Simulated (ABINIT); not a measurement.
Runs of ABINIT 10.8.3 (patched build) on P. Symmetry: Cmce, No. 64, orthorhombic system. The conventional cell has a = 3.295 Å, b = 10.930 Å, c = 4.544 Å, α = 90.00°, β = 90.00°, γ = 90.00°. P (site symmetry m) has 3 P at 2.20 to 2.25 Å as nearest neighbours. 

```csv
task,level,potentials or basis,cell,k mesh,cutoff (eV),cell freedom (optcell),optimiser (ionmov),cutoff smearing ecutsm (Ha),force stop (Ha/bohr),fine-grid cutoff,gap on the mesh (eV),pressure (GPa),relaxed volume (Å³/atom),largest force (eV/Å)
single point,LDA,PseudoDojo NC SR LDA v0.4 stringent,as given,6 × 6 × 4,490,-,-,-,-,-,none,-2.3,-,0.19
relaxation of cell and atoms,LDA,JTH PAW LDA v2.0,relaxed,6 × 6 × 4,544,2,2,0.5,2e-05,1088.46 eV,none,0.0,17.06,-
single point,r2SCAN,PseudoDojo NC SR PBE v0.4.1 standard,as given,6 × 6 × 4,517,-,-,-,-,-,0.18,(b),-,0.29
single point,revPBE,PseudoDojo NC SR PBE v0.4.1 standard,as given,6 × 6 × 4,599,-,-,-,-,-,0.15,3.0,-,0.32
optical spectrum,LDA,PseudoDojo NC SR LDA v0.4.1 standard,as given,8 × 8 × 8,490,-,-,-,-,-,0.02,-2.3,-,0.17
single point,LDA,PseudoDojo NC SR LDA v0.4.1 standard,as given,6 × 6 × 4,490,-,-,-,-,-,none,-2.3,-,0.19
positron lifetime,LDA,JTH PAW LDA v2.0,as given,6 × 6 × 4,408,-,-,-,-,816.342 eV,none,-,-,(a)
relaxation of cell and atoms,PBEsol,PseudoDojo NC SR PBEsol v0.4 stringent,relaxed,6 × 6 × 4,599,2,2,0.5,2e-05,-,none,0.0,17.54,-
```

Alike in all rows: no spin polarisation; smearing fermi-dirac 0.05 eV.

**Question.** Estimate the missing entries.

**Answer.** (a) 0.23; (b) 1.7.

Caveats: the cutoff is short for stress, so the pressure is rough (some runs); the potentials were made for another functional, which shifts forces and pressure (some runs); the volume moved by over 15 % (some runs); a meta-GGA on potentials with a model core is unreliable (some runs); a meta-GGA on norm-conserving files made for a GGA shifts volumes by about 1 % (some runs); the intraband (Drude) term is left out (some runs); spectra need much finer meshes, so this one isn't converged (some runs).

A k mesh can miss the band edges.

A gap of «none» marks a metal or a gap under the smearing width.

Runs at the PBE level aren't shown here.

Timing: 8 timed runs behind this (inputs of 4 atoms) took 29 s to 15 min of wall time each (median 2.2 min), on 1 to 4 threads or MPI ranks of Arm Neoverse V1 or Arm Neoverse V2. Of these: LDA single point (2 runs), 36 to 40 s each on one thread; revPBE single point, 47 s on one thread; r2SCAN single point, 6.1 min on one thread; PBEsol cell relaxation, 6.1 min on 4 MPI ranks; LDA cell relaxation, 15 min on one thread. Launch command of the longest: `abinit run.abi > log 2>&1`. The times give a sense of scale, and aren't a controlled comparison. The hosts were shared with other jobs.
